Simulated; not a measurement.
Here is a calculation.

input.yaml

```yaml
crystal:
  lattice:
    - [3.184, 0.0, 0.0]
    - [0.0, 3.184, 0.0]
    - [0.0, 0.0, 3.184]
  atoms:
    - { symbol: Ru, position: [0.5, 0.5, 0.5] }
    - { symbol: Nb, position: [0.0, 0.0, 0.0] }
hamiltonian:
  xc: rpbe
  pseudopotentials: { kind: paw }
  dispersion: d3bj
kpoints:
  mp_grid: { grid: [8, 8, 8] }
scf:
  occupations: { method: fermi_dirac, width: 0.05 }
output:
  forces: true
  stress: true
  eigenvalues: true
relax:
  f_tol: 0.01
  max_steps: 40
  cell: { stress_tol: 0.05 }
```

Potentials or basis: built-in PAW.

Launch:

```sh
$ dft run input.yaml --threads 2 --pin off --max-ram 5632MiB --backend cpu --events-out ev --progress --plain --runs-dir out
```

(1) What does it give for the relaxed volume?

(2) Estimate the relaxed cell.

(3) What does it give for the space group after relaxing (to 0.05 Å)?

(4) Predict the band gap on the k mesh.

Results:

(1) 13.67 Å³/atom.

(2) a = 3.013 Å, b = 3.013 Å, c = 3.013 Å, α = 90.00°, β = 90.00°, γ = 90.00°.

(3) Pm-3m (No. 221).

(4) none (metal or under the smearing width).

Caveat: the volume moved by over 15 %; the volume moved by -15 % from the deposited cell, more than functionals usually miss; pairwise dispersion overbinds metals, which lowers pressure and volume; the PAW data sets come from PBE, with cores solved anew for the run's functional, which leaves a small shift of forces and pressure.

The RPBE+D3(BJ) cell relaxation behind this (2 atoms in its input) took 4.3 s on 2 threads of Arm Neoverse V1, with a peak memory of 0.31 GiB. The host was shared, and the program was a development build.
